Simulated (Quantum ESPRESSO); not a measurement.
# MoS2 (P-3m1) in Quantum ESPRESSO: notebook, part 3 of 4

Quantum ESPRESSO 7.5.

## Step 5: Band structure, PBE

Input file pw.in:

```
&CONTROL
  calculation = 'scf'
  prefix = 'pwscf'
  outdir = './tmp'
  pseudo_dir = './pseudo'
  tprnfor = .true.
  tstress = .true.
  disk_io = 'low'
/
&SYSTEM
  ibrav = 0
  nat = 3
  ntyp = 2
  ecutwfc = 80
  nbnd = 20
  occupations = 'smearing'
  smearing = 'fd'
  degauss = 0.00367493
/
&ELECTRONS
  conv_thr = 6d-10
  electron_maxstep = 120
  mixing_beta = 0.5
/
ATOMIC_SPECIES
Mo    95.9500 Mo.upf
S     32.0600 S.upf
CELL_PARAMETERS angstrom
   3.2274645616    0.0000000000    0.0000000000
  -1.6137322808    2.7950663001    0.0000000000
   0.0000000000    0.0000000000    6.3124734200
ATOMIC_POSITIONS crystal
Mo     0.0000000000    0.0000000000    0.5000000000
S      0.6666666667    0.3333333333    0.7446806800
S      0.3333333333    0.6666666667    0.2553193200
K_POINTS automatic
9 9 4 0 0 0
```

Input file pp_density.in:

```
&INPUTPP
  prefix = 'pwscf'
  outdir = './tmp'
  filplot = 'density.dat'
  plot_num = 0
/
&PLOT
  nfile = 1
  filepp(1) = 'density.dat'
  iflag = 3
  output_format = 6
  fileout = 'density.cube'
/
```

Input file pp_potential.in:

```
&INPUTPP
  prefix = 'pwscf'
  outdir = './tmp'
  filplot = 'potential.dat'
  plot_num = 11
/
&PLOT
  nfile = 1
  filepp(1) = 'potential.dat'
  iflag = 3
  output_format = 6
  fileout = 'potential.cube'
/
```

Input file pp_elf.in:

```
&INPUTPP
  prefix = 'pwscf'
  outdir = './tmp'
  filplot = 'elf.dat'
  plot_num = 8
/
&PLOT
  nfile = 1
  filepp(1) = 'elf.dat'
  iflag = 3
  output_format = 6
  fileout = 'elf.cube'
/
```

Input file bands.in:

```
&CONTROL
  calculation = 'bands'
  prefix = 'pwscf'
  outdir = './tmp'
  pseudo_dir = './pseudo'
  disk_io = 'low'
  verbosity = 'high'
/
&SYSTEM
  ibrav = 0
  nat = 3
  ntyp = 2
  ecutwfc = 80
  nbnd = 20
  occupations = 'smearing'
  smearing = 'fd'
  degauss = 0.00367493
/
&ELECTRONS
  conv_thr = 1d-08
  electron_maxstep = 120
  mixing_beta = 0.5
  diago_full_acc = .true.
/
ATOMIC_SPECIES
Mo    95.9500 Mo.upf
S     32.0600 S.upf
CELL_PARAMETERS angstrom
   3.2274645616    0.0000000000    0.0000000000
  -1.6137322808    2.7950663001    0.0000000000
   0.0000000000    0.0000000000    6.3124734200
ATOMIC_POSITIONS crystal
Mo     0.0000000000    0.0000000000    0.5000000000
S      0.6666666667    0.3333333333    0.7446806800
S      0.3333333333    0.6666666667    0.2553193200
K_POINTS crystal
60
 0.0000000000  0.0000000000  0.0000000000 1
 0.0625000000  0.0000000000  0.0000000000 1
 0.1250000000  0.0000000000  0.0000000000 1
 0.1875000000  0.0000000000  0.0000000000 1
 0.2500000000  0.0000000000  0.0000000000 1
 0.3125000000  0.0000000000  0.0000000000 1
 0.3750000000  0.0000000000  0.0000000000 1
 0.4375000000  0.0000000000  0.0000000000 1
 0.5000000000  0.0000000000  0.0000000000 1
 0.4583333333  0.0833333333  0.0000000000 1
 0.4166666667  0.1666666667  0.0000000000 1
 0.3750000000  0.2500000000  0.0000000000 1
 0.3333333333  0.3333333333  0.0000000000 1
 0.3000000000  0.3000000000  0.0000000000 1
 0.2666666667  0.2666666667  0.0000000000 1
 0.2333333333  0.2333333333  0.0000000000 1
 0.2000000000  0.2000000000  0.0000000000 1
 0.1666666667  0.1666666667  0.0000000000 1
 0.1333333333  0.1333333333  0.0000000000 1
 0.1000000000  0.1000000000  0.0000000000 1
 0.0666666667  0.0666666667  0.0000000000 1
 0.0333333333  0.0333333333  0.0000000000 1
 0.0000000000  0.0000000000  0.0000000000 1
 0.0000000000  0.0000000000  0.1666666667 1
 0.0000000000  0.0000000000  0.3333333333 1
 0.0000000000  0.0000000000  0.5000000000 1
 0.0555555556  0.0000000000  0.5000000000 1
 0.1111111111  0.0000000000  0.5000000000 1
 0.1666666667  0.0000000000  0.5000000000 1
 0.2222222222  0.0000000000  0.5000000000 1
 0.2777777778  0.0000000000  0.5000000000 1
 0.3333333333  0.0000000000  0.5000000000 1
 0.3888888889  0.0000000000  0.5000000000 1
 0.4444444444  0.0000000000  0.5000000000 1
 0.5000000000  0.0000000000  0.5000000000 1
 0.4666666667  0.0666666667  0.5000000000 1
 0.4333333333  0.1333333333  0.5000000000 1
 0.4000000000  0.2000000000  0.5000000000 1
 0.3666666667  0.2666666667  0.5000000000 1
 0.3333333333  0.3333333333  0.5000000000 1
 0.3030303030  0.3030303030  0.5000000000 1
 0.2727272727  0.2727272727  0.5000000000 1
 0.2424242424  0.2424242424  0.5000000000 1
 0.2121212121  0.2121212121  0.5000000000 1
 0.1818181818  0.1818181818  0.5000000000 1
 0.1515151515  0.1515151515  0.5000000000 1
 0.1212121212  0.1212121212  0.5000000000 1
 0.0909090909  0.0909090909  0.5000000000 1
 0.0606060606  0.0606060606  0.5000000000 1
 0.0303030303  0.0303030303  0.5000000000 1
 0.0000000000  0.0000000000  0.5000000000 1
 0.5000000000  0.0000000000  0.5000000000 1
 0.5000000000  0.0000000000  0.3333333333 1
 0.5000000000  0.0000000000  0.1666666667 1
 0.5000000000  0.0000000000  0.0000000000 1
 0.3333333333  0.3333333333  0.0000000000 1
 0.3333333333  0.3333333333  0.1250000000 1
 0.3333333333  0.3333333333  0.2500000000 1
 0.3333333333  0.3333333333  0.3750000000 1
 0.3333333333  0.3333333333  0.5000000000 1
```

Potentials or basis: PseudoDojo 0.4.1 SR PBE standard.

Command:

```bash
> OMP_NUM_THREADS=1 pw.x -in pw.in > pw.out
> OMP_NUM_THREADS=1 pp.x -in pp_density.in > pp_density.out
> OMP_NUM_THREADS=1 pp.x -in pp_potential.in > pp_potential.out
> OMP_NUM_THREADS=1 pp.x -in pp_elf.in > pp_elf.out
> OMP_NUM_THREADS=1 pw.x -in bands.in > bands.out
```

pw.out:

```text
This program is part of the open-source Quantum ESPRESSO suite
     for quantum simulation of materials; please cite
         "P. Giannozzi et al., J. Phys.:Condens. Matter 21 395502 (2009);
         "P. Giannozzi et al., J. Phys.:Condens. Matter 29 465901 (2017);
         "P. Giannozzi et al., J. Chem. Phys. 152 154105 (2020);
     in publications or presentations arising from this work. More details at

     Message from routine setup:
     using ibrav=0 with symmetry is DISCOURAGED, use correct ibrav instead

     G-vector sticks info
     --------------------
     sticks:   dense  smooth     PW     G-vecs:    dense   smooth      PW
     Sum         823     823    241                37189    37189    5917

     Using Slab Decomposition

     bravais-lattice index     =            0
     lattice parameter (alat)  =       6.0990  a.u.
     unit-cell volume          =     384.2818 (a.u.)^3
     number of atoms/cell      =            3
     number of atomic types    =            2
     number of electrons       =        26.00
     number of Kohn-Sham states=           20
     kinetic-energy cutoff     =      80.0000  Ry
     charge density cutoff     =     320.0000  Ry
     scf convergence threshold =      6.0E-10
     mixing beta               =       0.5000
     number of iterations used =            8  plain     mixing
     Exchange-correlation= PBE
                           (   1   4   3   4   0   0   0)

     celldm(1)=   6.099024  celldm(2)=   0.000000  celldm(3)=   0.000000
[... 93 lines left out ...]
        k(   43) = (  -0.2222222   0.5132002  -0.1278209), wk =   0.0740741

     Dense  grid:    37189 G-vectors     FFT dimensions: (  36,  36,  72)

     Initial potential from superposition of free atoms

     starting charge      25.9985, renormalised to      26.0000
     Starting wfcs are   18 randomized atomic wfcs +    2 random wfcs

     Self-consistent Calculation

     iteration #  1     ecut=    80.00 Ry     beta= 0.50
     Davidson diagonalization with overlap
     ethr =  1.00E-02,  avg # of iterations =  4.9

     total energy              =    -184.59325917 Ry
     estimated scf accuracy    <       0.54458004 Ry
[... 57 lines left out ...]
     iteration # 10     ecut=    80.00 Ry     beta= 0.50
     Davidson diagonalization with overlap
     ethr =  9.99E-11,  avg # of iterations =  1.0

     End of self-consistent calculation

          k = 0.0000 0.0000 0.0000 (  4623 PWs)   bands (ev):

   -51.5936 -25.6212 -25.5940 -25.5940  -4.6283  -3.1885   3.5514   6.1754
     6.1754   8.3735   9.1564   9.2597   9.2597   9.8829   9.8829  13.3915
    13.3915  16.2695  16.4232  20.3854
[... 249 lines left out ...]
   -51.5602 -25.8671 -25.7471 -25.5516  -2.8004  -2.4777   4.1235   4.7026
     5.7251   6.1267   6.3270   7.1322   9.9516  10.9685  11.5067  12.7434
    14.0857  16.9075  17.8265  18.1886

     the Fermi energy is    10.2059 ev

!    total energy              =    -184.83827213 Ry
     estimated scf accuracy    <          1.9E-10 Ry
     smearing contrib. (-TS)   =      -0.00065191 Ry
     internal energy E=F+TS    =    -184.83762022 Ry

     The total energy is F=E-TS. E is the sum of the following terms:
     one-electron contribution =     -95.20599127 Ry
     hartree contribution      =      57.84672932 Ry
     xc contribution           =     -33.31428094 Ry
     ewald contribution        =    -114.16407733 Ry

     convergence has been achieved in  10 iterations

     Forces acting on atoms (cartesian axes, Ry/au):

     atom    1 type  1   force =     0.00000000   -0.00000000    0.00000000
     atom    2 type  2   force =     0.00000000    0.00000000    0.01132228
     atom    3 type  2   force =     0.00000000    0.00000000   -0.01132228

     Total force =     0.016012     Total SCF correction =     0.000017

     Computing stress (Cartesian axis) and pressure

          total   stress  (Ry/bohr**3)                   (kbar)     P=       11.36
   0.00001186   0.00000000   0.00000000            1.75        0.00        0.00
   0.00000000   0.00001186   0.00000000            0.00        1.75        0.00
   0.00000000   0.00000000   0.00020786            0.00        0.00       30.58

=------------------------------------------------------------------------------=
   JOB DONE.
=------------------------------------------------------------------------------=
```

pp_potential.out:

```text
This program is part of the open-source Quantum ESPRESSO suite
     for quantum simulation of materials; please cite
         "P. Giannozzi et al., J. Phys.:Condens. Matter 21 395502 (2009);
         "P. Giannozzi et al., J. Phys.:Condens. Matter 29 465901 (2017);
         "P. Giannozzi et al., J. Chem. Phys. 152 154105 (2020);
     in publications or presentations arising from this work. More details at

     IMPORTANT: XC functional enforced from input :
     Exchange-correlation= PBE
                           (   1   4   3   4   0   0   0)
     Any further DFT definition will be discarded
     Please, verify this is what you really want

     G-vector sticks info
     --------------------
     sticks:   dense  smooth     PW     G-vecs:    dense   smooth      PW
     Sum         823     823    241                37189    37189    5917

     Using Slab Decomposition

     Calling punch_plot, plot_num =  11
     Writing data to file  potential.dat
     Reading data from file  potential.dat

     Writing data to be plotted to file potential.cube
     Plot Type: 3D                     Output format: Gaussian cube

=------------------------------------------------------------------------------=
   JOB DONE.
=------------------------------------------------------------------------------=
```

It took 2.4 min on 1 thread of Arm Neoverse V1, shared host; peak memory 0.13 GiB.

Results:

* Free energy: -2514.8528 eV
* Pressure: 1.1 GPa
* Largest force: 0.291 eV/Å
* Band gap on the k mesh: none (metal or under the smearing width)

Forces in eV/Å, atoms in the order of the input:
```
Mo   0.000  0.000  0.000
S    0.000  0.000  0.291
S    0.000  0.000 -0.291
```

Levels at the corners of the path, in eV from the Fermi level:
| point | band 9 | band 10 | band 11 | band 12 | band 13 | band 14 | band 15 | band 16 | band 17 | band 18 |
| --- | --- | --- | --- | --- | --- | --- | --- | --- | --- | --- |
| Γ | -4.03 | -1.83 | -1.05 | -0.95 | -0.95 | -0.32 | -0.32 | 3.19 | 3.19 | 6.06 |
| M | -4.74 | -4.10 | -3.18 | -1.77 | -1.72 | 0.94 | 1.71 | 3.62 | 3.82 | 5.60 |
| K | -5.39 | -3.87 | -3.87 | -3.43 | 0.63 | 0.82 | 0.82 | 2.88 | 2.88 | 5.89 |
| Γ | -4.03 | -1.83 | -1.05 | -0.95 | -0.95 | -0.32 | -0.32 | 3.19 | 3.19 | 6.06 |
| A | -4.02 | -3.57 | -0.95 | -0.95 | -0.39 | -0.39 | -0.07 | 3.34 | 3.34 | 6.03 |
| L | -4.74 | -4.15 | -2.40 | -2.09 | -1.62 | 0.93 | 1.72 | 3.30 | 4.59 | 4.78 |
| H | -5.19 | -3.81 | -3.81 | -3.77 | 0.37 | 0.37 | 0.64 | 3.61 | 3.61 | 7.72 |
| A | -4.02 | -3.57 | -0.95 | -0.95 | -0.39 | -0.39 | -0.07 | 3.34 | 3.34 | 6.03 |
| L | -4.74 | -4.15 | -2.40 | -2.09 | -1.62 | 0.93 | 1.72 | 3.30 | 4.59 | 4.78 |
| M | -4.74 | -4.10 | -3.18 | -1.77 | -1.72 | 0.94 | 1.71 | 3.62 | 3.82 | 5.60 |
| K | -5.39 | -3.87 | -3.87 | -3.43 | 0.63 | 0.82 | 0.82 | 2.88 | 2.88 | 5.89 |
| H | -5.19 | -3.81 | -3.81 | -3.77 | 0.37 | 0.37 | 0.64 | 3.61 | 3.61 | 7.72 |

Caveat: this functional lacks dispersion, which binds the layers, so the pressure and a relaxed spacing across them are unreliable.

(Part 3 of 4 ends here.)
